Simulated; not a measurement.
## A series in volume scale on Sr3BiN

Results calculated with an electronic-structure code, not measured. Free energy against uniform scaling of the volume at fixed shape and fractions; periodic cell, basis, potentials, k mesh and filling as listed.

The cell before it is scaled or strained (space group Pm-3m, No. 221):
```
Sr3BiN
1.0
      5.2349     0.0000     0.0000
      0.0000     5.2349     0.0000
      0.0000     0.0000     5.2349
Sr Bi N
3 1 1
Direct
  0.50000 0.50000 0.00000
  0.00000 0.50000 0.50000
  0.50000 0.00000 0.50000
  0.00000 0.00000 0.00000
  0.50000 0.50000 0.50000
```

Settings of every row: functional PBEsol; dispersion D3(BJ); potentials PAW; wave cutoff 500 eV; density cutoff 2000 eV; k mesh 5x5x5; k shift 0x0x0; occupations fermi dirac; smearing width 0.1 eV; spin none.

Limits: coarse k mesh, up to 40 meV an atom off; minimum outside the range; no spin-orbit coupling, which can matter with elements this heavy; the cell comes from a prototype or a list of computed structures and needn't be the stable phase.

| row | volume scale | V (Å³/atom) | energy above lowest point (meV/atom) |
| --- | --- | --- | --- |
| 1 | 0.94 | 26.97 | 0 |
| 2 | 0.96 | 27.544 | 5.3 |
| 3 | 0.98 | 28.118 | ? |
| 4 | 1 | 28.692 | 25.4 |
| 5 | 1.02 | 29.265 | 39.6 |
| 6 | 1.04 | 29.839 | 56 |
| 7 | 1.06 | 30.413 | 74.6 |

Question: what energy above lowest point should row 3 give?

Worked fit of energy above lowest point. Take u = (V_r/V)^(2/3) − 1 with V_r = 28.979 Å³ an atom, which is twice the finite (Eulerian) strain; such expansions in the strain, on which the Birch-Murnaghan equation of state is built, carry the rest volume and the bulk modulus. The shown rows have u = 0.04906, 0.03444, 0.00666, -0.00653, -0.01931, -0.03169. Least squares give energy above lowest point = 32.19 − 1070.9 × u + 8449 × u² meV/atom; a straight line predicts inner rows, each left out in turn, worse (root mean square 5.3 against 0.057 meV/atom). The rows lie off it by 0.0, 0.0, 0.0, 0.1, 0.0, 0.0. The withheld row has u = 0.02031, so the fit gives 32.19 − 1070.9 × (0.02031) + 8449 × (0.02031)² = 13.9 meV/atom.

The calculation gave 13.9 meV/atom. The fit meets it to the printed digit.

Cost: 7 timed runs behind this (inputs of 5 atoms) took 2 to 2.4 s of wall time each (median 2.1 s), on one thread of Arm Neoverse V2. The hosts were shared with other jobs. The program was a development build.
